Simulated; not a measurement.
Debugging a convergence test of the k-point mesh of WN2, space group R-3m (the Python package of the program (0.2.0)).

`wn2.xyz`
```text
3
Lattice="1.445 0.83427114 5.46666667 -1.445 0.83427114 5.46666667 0.0 -1.66854228 5.46666667" Properties=species:S:1:pos:R:3 pbc="T T T"
W     0.00000000    0.00000000    0.00000000
N     0.00000000    0.00000000    2.90280000
N     0.00000000   -0.00000000   13.49720000
```

Notebook, run cell by cell (the value of a cell's last expression is shown):

**Cell 1**
```python
import warnings

import dft as az
from tabulate import tabulate
```

**Cell 2**
```python
warnings.simplefilter('ignore', az.DeckWarning)
```

**Cell 3**
```python
wn2 = az.Crystal.from_extxyz('wn2.xyz')
```

**Cell 4**
```python
wn2.resolved().sites[-1]
```
Output:
```text
Site(symbol='N', position=(0.8229999994981706, 0.8229999994981706, 0.8229999994981706), moment=None, axis=None, held=None, saved=None)
```

**Cell 5**
```python
setup = (
    wn2.calculation()
    .functional('pbe')
    .occupations('fixed')
    .band_table()
)
```

**Cell 6**
```python
rows = []
for value in [(4, 4, 4), (6, 6, 6), (8, 8, 8), (10, 10, 10), (12, 12, 12)]:
    rep = setup.kpoints(mesh=value).run(threads=1).report
    rows.append((value, rep['free_energy_ev'] / len(rep['lattice']['sites']), rep['n_iterations'], rep['gap_by_band_count_ev'], rep['n_kpoints']))
```
Output:
```text
RunWarning: iter 1: σ=0 fill of 12 bands saw a band overlap (occupied 11.6171 eV > unoccupied 11.5973 eV) — on an unconverged iterate often a transient of an unconverged empty band; one that stands at the close is told there (band_overlap_at_count); if the run fails to converge, the spectrum is likely genuinely metallic at σ=0 — use a smearing of finite width or the tetrahedron method (which not every kind of run takes: see the entry of scf.occupations.method in the input reference), with at least one empty band (raise scf.n_extra_bands, or leave it out; where the count is already the smallest k-point's plane-wave count, raise basis.ecutwfc first)
RunWarning: a fill by count may have filled part of one level: at k-index 0 the highest filled band, 11.871484 eV, and the lowest empty band, 11.871484 eV, stand 1.776e-14 eV apart, within the solve's uncertainty, 3.162e-4 eV. If they are one level, whatever splits it, however little, can move the result. A smearing (`scf.occupations.method` with a `width`) well over the split that the run's distortions make, where the deck can take one, can fill the level evenly. On an open shell (a free atom, a radical) an even fill, a smearing's or one that the run's symmetry operations hold, can lie tenths of an eV above a state that splits the level, and an energy difference taken against it is then off by as much. To look for that state on an open shell, re-run with `crystal.symmetry.detect: false`, without `crystal.symmetry.time_reversal: true` (on a non-collinear deck from a starting moment too), where the deck allows it, and compare the energies; that run can end on one of several states, or fail to converge. If the gap is true, a tighter SCF threshold (`scf.convergence.dr2_threshold`, or `saddle.dr2_threshold`, `phonons.dr2_threshold` by `fd` or `hamiltonian.hubbard.lr.dr2_threshold` [...]
RunWarning: the bands overlap at the fill by count (12 filled at each k-point of a channel): the highest filled level, 11.871484 eV at k-index 0, stands 0.0468 eV over the lowest empty one, 11.824722 eV at k-index 1, so that a fill of the lowest levels lies lower and no gap is reported. A metal, or a carrier in a host's bands, wants a smearing of finite width or the tetrahedron method (`scf.occupations.method`). A defect's level that its images broaden is meant whole, and this fill is then the right one; a shifted mesh or single k-points narrow the overlap
Traceback (most recent call last):
  File "<cell 6>", line 3, in <module>
    rep = setup.kpoints(mesh=value).run(threads=1).report
          ~~~~~~~~~~~~~~~~~~~~~~~~~~~~~^^^^^^^^^^^
  ...
dft.NonConvergedError: did not converge after 100 iterations: dr2 = 3.54e-5 (threshold 1.00e-7), under the density mixer `msr1`, which `scf.mixing.algorithm: auto` chose by the deck's other keys (type `scf.mixing.algorithm: msr1` to keep it); at k-index 31, counted from 0 in this SCF's own list of k-points, the highest band that the last eigensolve's fill by count filled, 11.514910 eV, and the lowest that it left empty, 11.514910 eV, lay 4.832e-13 eV apart, the closest at any k-point: where those lie closer than the levels still move from one iteration to the next, and no symmetry of the run holds them equal, such a fill need not settle, and opposed starting moments at zero total moment, or else a narrow smearing, may settle it (`scf.occupations.method`, Limitations, in the input reference); raise `scf.max_iter`, which need not help a stalled SCF, or adjust the mixing (`scf.mixing`) or, under a smearing, its width (`scf.occupations.width`, in either direction: another width is another result); this SCF holds its density and magnetisation to the symmetry operations that it keeps, and cannot end on a state that breaks one of them: if the state sought breaks one, re-run with [...]
```

Find the fault and give the corrected session.

The fault: fixed occupations, though the bands overlap at this level of theory. Mended:

```diff
--- before
+++ after
@@
     .functional('pbe')
-    .occupations('fixed')
-    .band_table()
+    .occupations('fermi_dirac', width=0.1)
 )
@@
     rep = setup.kpoints(mesh=value).run(threads=1).report
-    rows.append((value, rep['free_energy_ev'] / len(rep['lattice']['sites']), rep['n_iterations'], rep['gap_by_band_count_ev'], rep['n_kpoints']))
+    rows.append((value, rep['free_energy_ev'] / len(rep['lattice']['sites']), rep['n_iterations'], rep['n_kpoints']))
 
 # %%
-print(tabulate(rows, headers=['mesh', 'F/atom (eV)', 'iterations', 'gap by band count (eV)', 'k-points'], floatfmt='.4f', tablefmt='grid'))
+print(tabulate(rows, headers=['mesh', 'F/atom (eV)', 'iterations', 'k-points'], floatfmt='.4f', tablefmt='grid'))
```

Run as a notebook:

(earlier cells as before)

In [5]:
```python
setup = (
    wn2.calculation()
    .functional('pbe')
    .occupations('fermi_dirac', width=0.1)
)
```

In [6]:
```python
rows = []
for value in [(4, 4, 4), (6, 6, 6), (8, 8, 8), (10, 10, 10), (12, 12, 12)]:
    rep = setup.kpoints(mesh=value).run(threads=1).report
    rows.append((value, rep['free_energy_ev'] / len(rep['lattice']['sites']), rep['n_iterations'], rep['n_kpoints']))
```

In [7]:
```python
print(tabulate(rows, headers=['mesh', 'F/atom (eV)', 'iterations', 'k-points'], floatfmt='.4f', tablefmt='grid'))
```
```text
+--------------+---------------+--------------+------------+
| mesh         |   F/atom (eV) |   iterations |   k-points |
+==============+===============+==============+============+
| (4, 4, 4)    |    -3714.8907 |            6 |         13 |
+--------------+---------------+--------------+------------+
| (6, 6, 6)    |    -3714.7645 |            7 |         32 |
+--------------+---------------+--------------+------------+
| (8, 8, 8)    |    -3714.8091 |            7 |         65 |
+--------------+---------------+--------------+------------+
| (10, 10, 10) |    -3714.8029 |            6 |        116 |
+--------------+---------------+--------------+------------+
| (12, 12, 12) |    -3714.8040 |            6 |        189 |
+--------------+---------------+--------------+------------+
```

In [8]:
```python
for row in rows[:-1]:
    shift = 1000 * (row[1] - rows[-1][1])
    print(f'{row[0]}: {shift:+.2f} meV/atom' + ('  (within 2 meV)' if abs(shift) < 2 else ''))
```
```text
(4, 4, 4): -86.73 meV/atom
(6, 6, 6): +39.52 meV/atom
(8, 8, 8): -5.12 meV/atom
(10, 10, 10): +1.11 meV/atom  (within 2 meV)
```

Spin is left out of this run. Spin-orbit coupling, which matters for elements this heavy, is left out. The structure is a deposited one; some such entries were measured under pressure or heat, so a shift against it needn't be the functional's error alone. Shifts are counted from the finest mesh, which is itself no proven limit. Wall time of the script: 11 s on 1 thread of Arm Neoverse V2 (shared host), peak memory 0.42 GiB.
